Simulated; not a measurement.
# CuI: the effect of functional

The system is CuI.

```
CELL_PARAMETERS angstrom
4.36672 0.00000 0.00000
-2.18336 3.78169 0.00000
0.00000 0.00000 7.18330
ATOMIC_POSITIONS crystal
I 0.66667 0.33333 0.88500
I 0.33333 0.66667 0.38500
Cu 0.66667 0.33333 0.50000
Cu 0.33333 0.66667 0.00000
```

Measurements of this composition are mostly on another form, of space group No. 216.

The cell isn't the ideal one: volume scaled by 1.04.

Alike in all runs:

| Item | Value |
| --- | --- |
| Program | unnamed code |
| Task | single point |
| Potentials or basis | all-electron LAPW, scalar-relativistic |
| Cutoff | 254 eV (chosen from the basis error) |
| Basis error allowed | 0.002 eV/atom |
| k mesh | 7 × 7 × 4 |
| Occupations | fermi-dirac, width 0.05 eV |
| Spin | no spin polarisation |

| functional | gap on the mesh (eV) | pressure (GPa) | largest force (eV/Å) |
| --- | --- | --- | --- |
| LDA | 0.83 | -5.9 | 0.07 |
| PBEsol | ? | ? | ? |
| r2SCAN | 1.48 | -2.8 | 0.10 |

What does the run with functional PBEsol give?

gap on the mesh 0.90 eV; pressure -4.3 GPa; largest force 0.09 eV/Å.

Caveats: spin-orbit coupling is left out, which moves the levels of the heavy elements.

Wall time of the runs with 4 atoms in the input: LDA single point, 36 s; PBEsol single point, 37 s; r2SCAN single point, 40 s. They ran on 2 threads of Arm Neoverse V2. This isn't a like-for-like benchmark. The hosts were shared, and the program was a development build.
